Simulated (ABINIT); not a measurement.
WC:

```
CELL_PARAMETERS angstrom
0.00000 2.19268 2.19268
2.19268 0.00000 2.19268
2.19268 2.19268 0.00000
ATOMIC_POSITIONS crystal
W 0.00000 0.00000 0.00000
C 0.50000 0.50000 0.50000
```

Measurements of this composition are mostly on another form, of space group No. 187.

Base run:

```yaml
Program: ABINIT 10.8.3 (patched build)
Functional: SCAN
Potentials_or_basis: JTH PAW PBE v2.0
Cutoff: 626 eV
k_mesh: 10 × 10 × 10
Occupations: fermi-dirac, width 0.05 eV
Spin: no spin polarisation
```

Its results: band gap on the k mesh none (metal or under the smearing width); pressure -8.1 GPa.

Problem. The run is repeated on the same cell with these changes: functional from SCAN to PBEsol. What comes out?

Solution. Band gap on the k mesh none (metal or under the smearing width); pressure -9.5 GPa.

Caveats: the PAW data sets were made with another functional, which shifts forces and pressure a little.

Wall-clock times with 2 atoms in the input: PBEsol single point, 36 s; SCAN single point, 77 s. They ran on one thread of Arm Neoverse V1. Launch command: `abinit run.abi > log 2>&1`. This isn't a like-for-like benchmark. The hosts were shared with other jobs, which can slow a run.
